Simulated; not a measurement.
# RbCl (Pm-3m): convergence with basis error

Aim: find how far basis error must go before the results for RbCl settle, at PBEsol. This setting moves, with any that are tied to it; all else stays.

All numbers are computed with an electronic-structure code; they aren't measurements. Logs are shortened: lines on timing, memory, paths and dates and some standing lists are left out, and cuts for length are marked.

## (1) The structure

The structure is cubic, space group Pm-3m (No. 221). The conventional cell has a = 3.936 Å, b = 3.936 Å, c = 3.936 Å, α = 90.00°, β = 90.00°, γ = 90.00°. Around Rb (site symmetry m-3m) lie 8 Cl at 3.41 Å. Cl (site symmetry m-3m) has 8 Rb at 3.41 Å as nearest neighbours.

Measurements of this composition are mostly on another form, of space group No. 225.

## (2) With basis error 0.03 eV/atom

File input.yaml:

```yaml
crystal:
  lattice:
    - [3.93597051, 0.0, 0.0]
    - [0.0, 3.93597051, 0.0]
    - [0.0, 0.0, 3.93597051]
  atoms:
    - { symbol: Rb, position: [0.0, 0.0, 0.0] }
    - { symbol: Cl, position: [0.5, 0.5, 0.5] }
kpoints:
  mp_grid: { grid: [7, 7, 7] }
scf:
  occupations: { method: fermi_dirac, width: 0.05 }
hamiltonian:
  xc: pbesol
  pseudopotentials: { kind: all_electron, lapw: { basis_error: 0.03 } }
output:
  forces: true
  stress: true
  eigenvalues: true
```

Potentials or basis: all-electron LAPW, scalar-relativistic.

On the command line:

```bash
dft run input.yaml --threads 1 --pin off --max-ram 3072MiB --backend cpu --events-out ev --progress --plain --runs-dir out
```

Run time: 3.5 s. Hardware: 1 thread of Intel Xeon at 2.50GHz (Skylake/Cascade Lake), shared host; peak memory 0.23 GiB.

Results:

```
Free energy            : -93615.4265 eV
Pressure               : -0.7 GPa
Band gap on the k mesh : 4.79 eV, indirect (least direct gap 4.87 eV)
```

## (3) With basis error 0.01 eV/atom

Edit input.yaml of step 2 so:

```diff
@@ -14,3 +14,3 @@
   xc: pbesol
-  pseudopotentials: { kind: all_electron, lapw: { basis_error: 0.03 } }
+  pseudopotentials: { kind: all_electron, lapw: { basis_error: 0.01 } }
 output:
```

Potentials or basis: all-electron LAPW, scalar-relativistic.

On the command line:

```bash
dft run input.yaml --threads 1 --pin off --max-ram 3072MiB --backend cpu --events-out ev --progress --plain --runs-dir out
```

Run time: 4.2 s. Hardware: 1 thread of Intel Xeon at 2.50GHz (Skylake/Cascade Lake), shared host; peak memory 0.23 GiB.

What came out:

```
Free energy            : -93615.4351 eV
Pressure               : -0.7 GPa
Band gap on the k mesh : 4.79 eV, indirect (least direct gap 4.87 eV)
```

## (4) With basis error 0.003 eV/atom

Edit input.yaml of step 3 so:

```diff
@@ -14,3 +14,3 @@
   xc: pbesol
-  pseudopotentials: { kind: all_electron, lapw: { basis_error: 0.01 } }
+  pseudopotentials: { kind: all_electron, lapw: { basis_error: 0.003 } }
 output:
```

On the command line:

```bash
dft run input.yaml --threads 1 --pin off --max-ram 3072MiB --backend cpu --events-out ev --progress --plain --runs-dir out
```

It took 5.7 s on 1 thread of Intel Xeon at 2.50GHz (Skylake/Cascade Lake), shared host; peak memory 0.25 GiB.

Results:

```yaml
Free_energy: -93615.4381 eV
Pressure: -0.7 GPa
Band_gap_on_the_k_mesh: 4.79 eV, indirect (least direct gap 4.87 eV)
```

## (5) With basis error 0.001 eV/atom

Edit input.yaml of step 4 so:

```diff
@@ -14,3 +14,3 @@
   xc: pbesol
-  pseudopotentials: { kind: all_electron, lapw: { basis_error: 0.003 } }
+  pseudopotentials: { kind: all_electron, lapw: { basis_error: 0.001 } }
 output:
```

On the command line:

```bash
dft run input.yaml --threads 1 --pin off --max-ram 3072MiB --backend cpu --events-out ev --progress --plain --runs-dir out
```

Run time: 7.7 s. Hardware: 1 thread of Intel Xeon at 2.50GHz (Skylake/Cascade Lake), shared host; peak memory 0.26 GiB.

What came out:

| Quantity | Value |
| --- | --- |
| Free energy | -93615.4390 eV |
| Pressure | -0.7 GPa |
| Band gap on the k mesh | 4.79 eV, indirect (least direct gap 4.87 eV) |

## (6) With basis error 0.0003 eV/atom

Edit input.yaml of step 5 so:

```diff
@@ -14,3 +14,3 @@
   xc: pbesol
-  pseudopotentials: { kind: all_electron, lapw: { basis_error: 0.001 } }
+  pseudopotentials: { kind: all_electron, lapw: { basis_error: 0.0003 } }
 output:
```

Potentials or basis: all-electron LAPW, scalar-relativistic.

On the command line:

```bash
dft run input.yaml --threads 1 --pin off --max-ram 3072MiB --backend cpu --events-out ev --progress --plain --runs-dir out
```

Run time: 9.5 s. Hardware: 1 thread of Intel Xeon at 2.50GHz (Skylake/Cascade Lake), shared host; peak memory 0.29 GiB.

Results (log left out):

* Free energy: -93615.4393 eV
* Pressure: -0.7 GPa
* Band gap on the k mesh: 4.79 eV, indirect (least direct gap 4.87 eV)

## (7) With basis error 0.0001 eV/atom

Edit input.yaml of step 6 so:

```diff
@@ -14,3 +14,3 @@
   xc: pbesol
-  pseudopotentials: { kind: all_electron, lapw: { basis_error: 0.0003 } }
+  pseudopotentials: { kind: all_electron, lapw: { basis_error: 0.0001 } }
 output:
```

Potentials or basis: all-electron LAPW, scalar-relativistic.

On the command line:

```bash
dft run input.yaml --threads 1 --pin off --max-ram 3072MiB --backend cpu --events-out ev --progress --plain --runs-dir out
```

The program printed:

```text
Warning: RAYON_NUM_THREADS=1 ignored (pool sized by the plan → 1); use --threads N
LAPW: plane waves up to 6.365 Å⁻¹, error target 1.0e-4 eV per atom; small_component_spin mean_spin; Cl in spheres of 1.685 Å, 15 of its electrons in bands, Dirac shells []; Rb in spheres of 1.723 Å, 25 of its electrons in bands, Dirac shells [] (how accurate: hamiltonian.pseudopotentials.lapw.basis_error, Limitations)
Engine: dft, x86_64-unknown-linux-gnu
Pseudopotentials: kind: all_electron
Pseudopotential: Rb, LAPW, valence charge 25, lapw/all_electron/scalar/gaussian/Rb, Koelling and Harmon's equation, gaussian nucleus
Pseudopotential: Cl, LAPW, valence charge 15, lapw/all_electron/scalar/gaussian/Cl, Koelling and Harmon's equation, gaussian nucleus
Functional definition: PBEsol
  exchange = pbesol_x
  correlation = pbesol_c
Crystal: 2 atoms, lattice volume = 60.976 Å³
Basis set: ecut = 154.37466580982888 eV, 251 PW (Γ), exchange–correlation at level 2
Bands: 24, of which v1, the nominal top of the filled ones, is band 20 counted from 1 (19 counted from 0)
Symmetry: 48 space group operations
Space group: Pm-3m (ITA 221), of the structure as read, at distance tolerance 3.9e-5 Å
k-points: 20 of 343
Non-local potential: Rb, projectors of the file, none
Non-local potential: Cl, projectors of the file, none
Initial density: superposition of atomic densities (chi_scale 0.1, normalization cell, long waves kept (reshape's long-wave potential 0.00 eV rms))
Initial wavefunctions: plane waves of lowest kinetic energy (no species holds an atomic orbital)
Functional: x = pbesol(κ = 0.804, μ = 0.12345679012345678), c = pbesol(β = 0.046)
iter 1 solved again at ethr=9.37e-4 eV; its pass at ethr=1.00e-1 eV (dr2=3.75e-1 eV) is discarded
SCF iter   1: F=—  HF=-93615.760601 eV  |F-HF|=—  |Δ(HF+E_count)|=         —  Δρ=1.53e-2  dr2=3.75e-1  ethr=9.37e-4  ⟨swp⟩=2.5  Hψ=2874  notcnv=0
preconditioner: auto → Resta (q_TF=auto, 2.543 Å⁻¹)  ε∞=2.6  [insulator: Δε(μ)=5.724 eV  Ē_g=14.027 eV  σ=0.050 eV  W_gap=1.00  n_scr=18 (ndim 8)  ℏωp=17.8 eV  f_vac=0.044  D(μ)=0.00/eV (n_scr^D=0)  ε∞_Penn≈2.6]
SCF iter   2: F=—  HF=-93615.446309 eV  |F-HF|=—  |Δ(HF+E_count)|=   3.14e-1  Δρ=7.00e-3  dr2=8.88e-2  ethr=9.37e-4  ⟨swp⟩=3.0  Hψ=1576  notcnv=0
SCF iter   3: F=—  HF=-93615.438134 eV  |F-HF|=—  |Δ(HF+E_count)|=   8.18e-3  Δρ=4.63e-3  dr2=4.02e-2  ethr=2.22e-4  ⟨swp⟩=2.0  Hψ=1618  notcnv=0
iter 4 solved again at ethr=2.37e-6 eV; its pass at ethr=1.01e-4 eV (dr2=9.47e-4 eV) is discarded
SCF iter   4: F=—  HF=-93615.438660 eV  |F-HF|=—  |Δ(HF+E_count)|=         —  Δρ=7.48e-4  dr2=9.47e-4  ethr=2.37e-6  ⟨swp⟩=2.0  Hψ=2523  notcnv=0
the basis was enlarged: its passes take 750.4 KiB over the memory plan, 1 of 1 planned eigensolver slots
SCF iter   5: F=—  HF=-93615.439473 eV  |F-HF|=—  |Δ(HF+E_count)|=   8.12e-4  Δρ=1.09e-4  dr2=1.07e-5  ethr=2.37e-6  ⟨swp⟩=2.8  Hψ=1581  notcnv=0
SCF iter   6: F=—  HF=-93615.439459 eV  |F-HF|=—  |Δ(HF+E_count)|=   1.39e-5  Δρ=3.87e-5  dr2=1.29e-6  ethr=2.66e-8  ⟨swp⟩=3.0  Hψ=1630  notcnv=0
SCF iter   7: F=—  HF=-93615.439459 eV  |F-HF|=—  |Δ(HF+E_count)|=   1.71e-8  Δρ=2.16e-5  dr2=3.58e-7  ethr=3.23e-9  ⟨swp⟩=2.9  Hψ=1588  notcnv=0
SCF iter   8: F=-93615.439460 eV  HF=-93615.439460 eV  |F-HF|=1.56e-8  |Δ(HF+E_count)|=   6.55e-7  Δρ=4.66e-6  dr2=2.00e-8  ethr=8.95e-10  ⟨swp⟩=3.0  Hψ=1644  notcnv=0
SCF 1 converged in 8 iterations: F = -93615.439460 eV  dr2 = 2.00e-8
SCF converged after 8 iterations
Free energy (F): -93615.439460 eV
Harris-Foulkes:  -93615.439460 eV  (|F-HF|=1.56e-8)
Internal energy: -93615.439460 eV  (E = F + TS)
E sigma→0 (E₀):  -93615.439460 eV
Fermi energy:    6.117496 eV
--- Per-component energies (eV) ---
  E_band       = -3827.884036
  E_kinetic    = 95948.714772
  E_xc         = -3442.828936
  E_electrostatic = -186121.325296  (all electrons and nuclei)
  E_smearing   = -0.000000  (= −TS)
  E_closure    = 0.000000  (closes the sum)
  E_atoms      = -93608.657328  (free atoms, spherical and without spin; not in F)
  Σ components = -93615.439460   (vs F -93615.439460, Δ=0.00e0)
  Basis errors (estimates in eV, not in F): energy 7.7e-5 per atom: plane waves 7.2e-5 (5.1e-5 summed), levels above the bands 9.6e-61, relativity 1.8e-9, radial functions 4.8e-6, core shells 6.4e-8; eigenvalues (radial functions only) 7.7e-6; not estimated: angular momenta, meshes, grids; target (lapw.basis_error) 1.0e-4; muffin-tin radii Cl 1.685 Å, Rb 1.723 Å
--- Forces (eV/Å), atoms counted from 1 ---
  atom   1  Rb    -0.00000000    -0.00000000    -0.00000000
  atom   2  Cl     0.00000000    -0.00000000    -0.00000000
  max |Σ_I F_I| component: 1.85e-30 eV/Å
--- Stress (GPa, compression-positive) ---
       -0.684728       0.000000       0.000000
        0.000000      -0.684728       0.000000
        0.000000       0.000000      -0.684728
  P = ⅓ Tr σ = -0.6847 GPa (-6.847 kbar)
--- Band table (eV; the first three rows and the last of 20) ---
  k-point 0: bands = ["-239.2617", "-213.3888", "-213.3888", "-213.3888", "-178.4706", "-178.4706", "-178.4706", "-92.8023", "-92.8023", "-92.8015", "-92.8015", "-92.8015", "-20.8315", "-8.7121", "-4.7528", "-4.7528", "-4.7528", "3.5620", "3.5620", "3.5620", "8.4300", "9.7611", "9.7611", "14.5712"]
  k-point 1: bands = ["-239.2617", "-213.3888", "-213.3888", "-213.3888", "-178.4706", "-178.4706", "-178.4706", "-92.8023", "-92.8023", "-92.8015", "-92.8015", "-92.8015", "-20.8247", "-8.7156", "-4.8000", "-4.7395", "-4.7395", "3.2161", "3.5419", "3.5419", "8.9288", "9.9263", "10.2135", "14.4341"]
  k-point 2: bands = ["-239.2617", "-213.3888", "-213.3888", "-213.3888", "-178.4706", "-178.4706", "-178.4706", "-92.8023", "-92.8023", "-92.8015", "-92.8015", "-92.8015", "-20.8093", "-8.7258", "-4.8952", "-4.7091", "-4.7091", "2.5799", "3.4950", "3.4950", "10.0713", "10.3960", "11.2459", "14.2559"]
  k-point 19: bands = ["-239.2617", "-213.3888", "-213.3888", "-213.3888", "-178.4706", "-178.4706", "-178.4706", "-92.8023", "-92.8023", "-92.8015", "-92.8015", "-92.8015", "-20.7352", "-8.4154", "-5.0801", "-5.0704", "-5.0704", "2.4729", "2.4729", "2.5411", "12.3644", "12.8464", "12.8464", "13.4147"]
```

Run time: 10 s. Hardware: 1 thread of Intel Xeon at 2.50GHz (Skylake/Cascade Lake), shared host; peak memory 0.3 GiB.

Results:

* Free energy: -93615.4395 eV
* Pressure: -0.7 GPa
* Band gap on the k mesh: 4.79 eV, indirect (least direct gap 4.87 eV)

## (8) The series at a glance

```tsv
basis error	energy less the tightest run, at zero smearing (meV/atom)	SCF cycles	CPU time (s)	peak memory (GiB)
0.03 eV/atom	6.47	8	3.4	0.23
0.01 eV/atom	2.17	8	4.1	0.23
0.003 eV/atom	0.70	8	5.7	0.25
0.001 eV/atom	0.25	8	7.7	0.26
0.0003 eV/atom	0.06	8	9.5	0.29
0.0001 eV/atom	0.00	8	10	0.3
```

Against the tightest run, the energy stays within 1 meV/atom from 0.003 eV/atom on. The tightest run that finished is the yardstick and may itself not be fully converged.

Caveats: an odd mesh through Γ misses points on the zone boundary, where band edges often lie.
